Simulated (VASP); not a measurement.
# HRh (Fm-3m) in VASP: a series of runs, part 2 of 2

VASP 6.6.1. The steps go on from the part before.

### 3 Single point, PBE

The input, INCAR:

```
PREC     = Accurate       # precision mode
ENCUT    = 450            # plane-wave cutoff, eV
EDIFF    = 1E-7           # SCF threshold, eV
ISMEAR   = 0              # smearing method
SIGMA    = 0.02           # smearing width, eV
LREAL    = False          # projectors in reciprocal space
LASPH    = True           # aspherical terms in the spheres
NELM     = 60             # most SCF steps
ALGO     = Normal         # electronic algorithm
ISIF     = 2              # what is computed and relaxed
LWAVE    = False          # write WAVECAR
LCHARG   = False          # write CHGCAR
GGA      = PE             # functional
```

The input, KPOINTS:

```
regular mesh
0
Gamma
  5 5 5
```

The input, POSCAR:

```
HRh
1.0
    0.0000000000      2.0124788818      2.0124788818
    2.0124788818      0.0000000000      2.0124788818
    2.0124788818      2.0124788818      0.0000000000
Rh H
1 1
Direct
    0.0000000000      0.0000000000      0.0000000000
    0.5000000000      0.5000000000      0.5000000000
```

Potentials or basis: VASP PAW PBE potentials, release 64 (Rh_GW, H_GW).

Command:

```bash
$ cat potpaw_PBE.64/Rh_GW/POTCAR potpaw_PBE.64/H_GW/POTCAR > POTCAR
$ mpirun -np 1 vasp_std > vasp.out
```

OUTCAR:

```text
PREC = Accurate
   ENCUT = 450
   EDIFF = 1E-7
   ISMEAR = 0
   LREAL = False
   LASPH = True
   NELM = 60
   ISIF = 2
   GGA = PE

 ion  position               nearest neighbor table
   1  0.000  0.000  0.000-   2 2.01   2 2.01   2 2.01   2 2.01   2 2.01   2 2.01
   2  0.500  0.500  0.500-   1 2.01   1 2.01   1 2.01   1 2.01   1 2.01   1 2.01

  LATTYP: Found a face centered cubic cell.
 ALAT       =     4.0249577636

  Lattice vectors:

 A1 = (   0.0000000000,   2.0124788818,   2.0124788818)
 A2 = (   2.0124788818,   0.0000000000,   2.0124788818)
 A3 = (   2.0124788818,   2.0124788818,   0.0000000000)

Analysis of symmetry for initial positions (statically):
=====================================================================
 Subroutine PRICEL returns:
 Original cell was already a primitive cell.

 Routine SETGRP: Setting up the symmetry group for a
 face centered cubic supercell.

 Subroutine GETGRP returns: Found 48 space group operations
 (whereof 48 operations were pure point group operations)
 out of a pool of 48 trial point group operations.

The static configuration has the point symmetry O_h .

Analysis of symmetry for dynamics (positions and initial velocities):
=====================================================================
 Subroutine PRICEL returns:
 Original cell was already a primitive cell.

 Routine SETGRP: Setting up the symmetry group for a
 face centered cubic supercell.

 Subroutine GETGRP returns: Found 48 space group operations
 (whereof 48 operations were pure point group operations)
 out of a pool of 48 trial point group operations.

The dynamic configuration has the point symmetry O_h .

 Subroutine INISYM returns: Found 48 space group operations
 (whereof 48 operations are pure point group operations),
 and found     1 'primitive' translations

----------------------------------------------------------------------------------------

                                     Primitive cell

  volume of cell :      16.3014
[... 99 lines left out ...]
   GGA     = PE    functional components
   LHFCALC =     F    Hartree Fock is set to
   AEXX    =    0.0000 exact exchange contribution
   IVDW    =     0    specifies the selected vdW correction
   LEPSILON=     F    determine dielectric tensor
   LRPA    =     F    only Hartree local field effects (RPA)
 non-spin polarized calculation
 Gauss-broadening in eV      SIGMA  =   0.02
  energy-cutoff  :      450.00
  volume of cell :       16.30
 maximum number of plane-waves:       359
   NGX =  9   NGY =  9   NGZ =  9

 number of electron      10.0000003 magnetization

 Free energy of the ion-electron system (eV)
  ---------------------------------------------------
  ext. energy  EPLUGINS =         0.00000000
  ---------------------------------------------------
  free energy    TOTEN  =       -10.29523777 eV

  energy without entropy =      -10.29072642  energy(sigma->0) =      -10.29298210

 E-fermi :   9.0129     XC(G=0): -13.4468

 val. band max:        8.9612436425   @ k =   0.4000   0.2000   0.0000
 cond. band min:       9.0137162066   @ k =   0.4000   0.2000   0.0000
 fundamental gap:      0.0524725641
 Fermi energy:         9.0129005359

 k-point     1 :       0.0000    0.0000    0.0000
  band No.  band energies     occupation
      1      -1.6173      2.00000
      2       6.2540      2.00000
      3       6.2540      2.00000
      4       6.2540      2.00000
      5       7.7825      2.00000
      6       7.7825      2.00000
      7      20.6631      0.00000
      8      24.0523      0.00000
      9      25.8927      0.00000
[... 97 lines left out ...]
 k-point    10 :      -0.4000    0.4000    0.2000
  band No.  band energies     occupation
      1       1.4809      2.00000
      2       5.0410      2.00000
      3       5.7494      2.00000
      4       7.6086      2.00000
      5       9.0240      0.43171
      6      11.8623      0.00000
      7      15.8388      0.00000
      8      18.0080      0.00000
      9      19.4763      0.00000

------------------------ aborting loop because EDIFF is reached ----------------------------------------

  FORCE on cell =-STRESS in cart. coord.  units (eV):
  Direction    XX          YY          ZZ          XY          YZ          ZX
  --------------------------------------------------------------------------------------
  -------------------------------------------------------------------------------------
  Total        0.4778098      0.4778098      0.4778098     -0.0000000      0.0000000     -0.0000000
  in kB       46.9614621     46.9614621     46.9614621     -0.0000000      0.0000000     -0.0000000
  external PRESSURE =      46.9614621 kB  Pullay stress =       0.0000000 kB

 VOLUME and BASIS-vectors are now :
 -----------------------------------------------------------------------------
  energy-cutoff  :      450.00
  volume of cell :       16.30
      direct lattice vectors                 reciprocal lattice vectors
     0.000000000  2.012478882  2.012478882    -0.248449812  0.248449812  0.248449812
     2.012478882  0.000000000  2.012478882     0.248449812 -0.248449812  0.248449812
     2.012478882  2.012478882  0.000000000     0.248449812  0.248449812 -0.248449812

 POSITION                                       TOTAL-FORCE (eV/Angst)
 -----------------------------------------------------------------------------------
      0.00000      0.00000      0.00000        -0.000000      0.000000      0.000000
      2.01248      2.01248      2.01248         0.000000     -0.000000     -0.000000
 -----------------------------------------------------------------------------------
    total drift:                                0.000000     -0.000000     -0.000000

  FREE ENERGIE OF THE ION-ELECTRON SYSTEM (eV)
  ---------------------------------------------------
  free  energy   TOTEN  =       -10.2952377746 eV

  energy  without entropy=      -10.2907264184  energy(sigma->0) =      -10.29298210
```

OSZICAR:

```text
N       E                     dE             d eps       ncg     rms          rms(c)
DAV:   1     0.275594396042E+02    0.27559E+02   -0.49538E+03   212   0.897E+02
DAV:   2    -0.102281310590E+02   -0.37788E+02   -0.35888E+02   181   0.175E+02
DAV:   3    -0.108883605185E+02   -0.66023E+00   -0.63200E+00   220   0.290E+01
DAV:   4    -0.108916703127E+02   -0.33098E-02   -0.33073E-02   215   0.190E+00
DAV:   5    -0.108917221213E+02   -0.51809E-04   -0.51808E-04   201   0.218E-01    0.127E+01
DAV:   6    -0.103456319561E+02    0.54609E+00   -0.22532E+00   191   0.166E+01    0.514E+00
DAV:   7    -0.103062234201E+02    0.39409E-01   -0.62880E-02   201   0.212E+00    0.235E+00
DAV:   8    -0.102953310464E+02    0.10892E-01   -0.58256E-03   190   0.103E+00    0.149E-01
DAV:   9    -0.102952527672E+02    0.78279E-04   -0.32617E-04   198   0.237E-01    0.107E-01
DAV:  10    -0.102952379717E+02    0.14795E-04   -0.25596E-05   190   0.562E-02    0.779E-03
DAV:  11    -0.102952376009E+02    0.37085E-06   -0.42200E-07   209   0.571E-03    0.351E-03
DAV:  12    -0.102952377545E+02   -0.15367E-06   -0.57910E-08   154   0.235E-03    0.136E-04
DAV:  13    -0.102952377746E+02   -0.20054E-07   -0.18871E-09    90   0.544E-04
   1 F= -.10295238E+02 E0= -.10292982E+02  d E =-.451136E-02
```

Run time: 4.5 s. Hardware: 1 thread of Intel Xeon Platinum 8488C (Sapphire Rapids), shared host; peak memory 0.13 GiB.

Results:

```
Free energy            : -10.2952 eV
Pressure               : 4.7 GPa
Band gap on the k mesh : none (metal or under the smearing width)
```

Levels at points of the mesh, in eV from the Fermi level:
| k point | band 2 | band 3 | band 4 | band 5 | band 6 | band 7 | band 8 | band 9 |
| --- | --- | --- | --- | --- | --- | --- | --- | --- |
| (0.00, 0.00, 0.00) | -2.76 | -2.76 | -2.76 | -1.23 | -1.23 | 11.65 | 15.04 | 16.88 |

Caveat: the k mesh is coarse (spacing up to 0.54 Å⁻¹), so the values aren't converged.

### 4 Single point, PBE

The input, INCAR:

```
ALGO = Normal
EDIFF = 1E-6
ENCUT = 450
GGA = PE
ISIF = 2
ISMEAR = 0
LASPH = True
LCHARG = False
LREAL = False
LWAVE = False
NELM = 80
PREC = Accurate
SIGMA = 0.02
```

The input, KPOINTS:

```
k-points
0
Gamma
  7 7 7
```

POSCAR is that of step 3.

Command:

```bash
$ cat potpaw_PBE.64/Rh_GW/POTCAR potpaw_PBE.64/H_GW/POTCAR > POTCAR
$ mpirun -np 1 vasp_std > vasp.out
```

It took 3.4 s on 1 thread of Intel Xeon 6975P-C (Granite Rapids), shared host; peak memory 0.13 GiB.

The run converged. Its results:

```
Free energy            : -10.5086 eV
Pressure               : 2.4 GPa
Band gap on the k mesh : none (metal or under the smearing width)
```

Levels at points of the mesh, in eV from the Fermi level:
```csv
k point,band 1,band 2,band 3,band 4,band 5,band 6,band 7,band 8,band 9
"(0.00, 0.00, 0.00)",-10.83,-2.86,-2.86,-2.86,-1.33,-1.33,11.42,14.87,16.68
```

Caveat: the k mesh is coarse (spacing up to 0.39 Å⁻¹), so the values aren't converged.

### 5 Single point, PBEsol

The input, INCAR:

```
SYSTEM = HRh
PREC = Accurate ; ENCUT = 520
EDIFF = 1E-7 ; ISMEAR = 0
SIGMA = 0.02 ; LREAL = .FALSE.
LASPH = .TRUE. ; NELM = 100
ALGO = Normal ; ISIF = 2
LWAVE = .FALSE. ; LCHARG = .FALSE.
GGA = PS ; NBANDS = 15
```

The input, KPOINTS:

```
Automatic mesh
0
G
  11 11 11
  0 0 0
```

POSCAR, as its differences from that of step 4:

```diff
@@ -7,4 +7,4 @@
 1 1
-Direct
+Cartesian
     0.0000000000      0.0000000000      0.0000000000
-    0.5000000000      0.5000000000      0.5000000000
+    2.0124788818      2.0124788818      2.0124788818
```

Potentials or basis: VASP PAW PBE potentials, release 64 (Rh_pv, H).

Command:

```bash
$ cat potpaw_PBE.64/Rh_pv/POTCAR potpaw_PBE.64/H/POTCAR > POTCAR
$ mpirun -np 1 vasp_std > vasp.out
```

Wall time 12 s (1 thread of AMD EPYC 7R13 (Zen 3), shared host); peak memory 0.12 GiB.

Results (log left out):

| Item | Value |
| --- | --- |
| Free energy | -11.4592 eV |
| Pressure | -6.8 GPa |
| Band gap on the k mesh | none (metal or under the smearing width) |

Levels at points of the mesh, in eV from the Fermi level:
```csv
k point,band 5,band 6,band 7,band 8,band 9,band 10,band 11,band 12
"(0.00, 0.00, 0.00)",-2.85,-2.85,-2.85,-1.31,-1.31,11.57,14.96,16.79
```

Caveat: the PAW data sets were made with another functional, which shifts forces and pressure a little.

### 6 The reference run

An earlier run on the cell as given: functional PBE; potentials or basis VASP PAW PBE potentials, release 64 (Rh_pv, H); cutoff 520 eV; k mesh 11 × 11 × 11; occupations fermi-dirac, width 0.05 eV; no spin polarisation.

* Pressure: 2.4 GPa
* Band gap on the k mesh: none (metal or under the smearing width)

### 7 Overview

```tsv
level	potentials or basis	k mesh	cutoff (eV)	smearing	mesh quality	gap on the mesh (eV)	pressure (GPa)
PBE	VASP PAW PBE potentials, release 64 (Rh_GW, H_GW)	6 × 6 × 6	500	gaussian 0.02 eV	coarse	none	0.7
PBE	VASP PAW PBE potentials, release 64 (Rh_GW, H_GW)	5 × 5 × 5	450	gaussian 0.02 eV	coarse	none	4.7
PBE	VASP PAW PBE potentials, release 64 (Rh_GW, H_GW)	7 × 7 × 7	450	gaussian 0.02 eV	coarse	none	2.4
PBEsol	VASP PAW PBE potentials, release 64 (Rh_pv, H)	11 × 11 × 11	520	gaussian 0.02 eV	not flagged	none	-6.8
PBE	VASP PAW PBE potentials, release 64 (Rh_pv, H)	11 × 11 × 11	520	fermi-dirac 0.05 eV	not flagged	none	2.4
```

Alike in all rows: task single point; no spin polarisation; cell as given.

Caveats: some runs use coarse meshes; the PAW data sets were made with another functional, which shifts forces and pressure a little (some runs).

Absolute energies hang on the potentials; compare differences alone.
